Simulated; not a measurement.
**MnSe: the effect of functional**

MnSe:

```xyz
2
Lattice="0.0000 2.8905 2.8905 2.8905 0.0000 2.8905 2.8905 2.8905 0.0000" Properties=species:S:1:pos:R:3 pbc="T T T"
Se    4.3357    4.3357    4.3357
Mn    0.0000    0.0000    0.0000
```

The cell isn't the ideal one: volume scaled by 0.98.

Alike in all runs:

| Item | Value |
| --- | --- |
| Program | unnamed code |
| Task | single point |
| Potentials or basis | built-in PAW |
| k mesh | 8 × 8 × 8 |
| Occupations | fermi-dirac, width 0.05 eV |
| Spin | collinear spin, ferromagnetic start |
| Starting moments | [0.0, 4.0] μB |

```csv
functional,cutoff,gap on the mesh (eV),pressure (GPa),moment (μB)
LDA,420 eV (not typed: the program's choice for these potentials),?,?,?
PBEsol,420 eV (not typed: the program's choice for these potentials),none,0.6,4.84
r2SCAN,500 eV (not typed: the program's choice for these potentials),0.40,4.7,5.00
```

Q: What does the run with functional LDA give?

A: gap on the mesh none; pressure -2.6 GPa; moment 4.73 μB.

Caveats: a cell with one magnetic atom can't hold antiferromagnetic order, which such compounds often take; the PAW data sets come from PBE, with cores solved anew for the run's functional, which leaves a small shift of forces and pressure; semilocal functionals often make such compounds metallic where correlation or magnetic order opens a gap, which also shifts bond lengths (some runs); the magnetic or orbital state may not be the lowest (some runs).

A k mesh can miss the band edges.

A gap of «none» marks a metal or a gap under the smearing width.

Wall times with 2 atoms in the input: LDA single point, 4.8 s on 2 threads of Arm Neoverse V1; PBEsol single point, 4.8 s on 2 threads of Arm Neoverse V2; r2SCAN single point, 17 s on one thread of Intel Xeon at 2.3 GHz. Launch command of the longest: `dft run input.yaml --threads 1 --pin off --max-ram 3584MiB --backend cpu --events-out ev --progress --plain --runs-dir out`. Each time covers all that its run computed. The hosts were shared, so the times are rough. The program was a development build.
